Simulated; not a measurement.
A plane-wave DFT run (scalar-relativistic PAW potentials unless the input names others): input and command.

```yaml
crystal:
  lattice:
    - [-1.7158076013, 1.7158076013, 1.7158076013]
    - [1.7158076013, -1.7158076013, 1.7158076013]
    - [1.7158076013, 1.7158076013, -1.7158076013]
  atoms:
    - { symbol: Li, position: [0.0, 0.0, 0.0] }
basis:
  ecutwfc: 420
kpoints:
  mp_grid: { grid: [16, 16, 16] }
hamiltonian:
  xc: pbesol
  hubbard: { sites: [{ species: Li, l: f, u_eff: 30.0 }] }
scf:
  occupations: { method: gaussian, width: 0.1 }
  max_iter: 80
output:
  forces: true
  eigenvalues: true
  stress: true
```

```bash
dft run input.yaml --threads 1 --pin off --max-ram 2560MiB --backend cpu --events-out ev --progress --plain --runs-dir out
```

What will the program do with this input?

The program refuses it, because of a U on a shell that isn't there (hamiltonian.hubbard: not typed → {"sites": [{"species": "Li", "l": "f", "u_eff": 30.0}]}). Without that key it is accepted.

Abridged log:
```
Error: inconsistent input (hamiltonian.hubbard.sites[].l, hamiltonian.hubbard.sites[].shell): the file of Li doesn't list 4f, and it can't be added: PBE doesn't bind the shell 4f of the free atom, whose level lies at +0.99 eV. Type an atom or ion with it (hamiltonian.pseudopotentials.projection_atoms), take another file or name another shell
```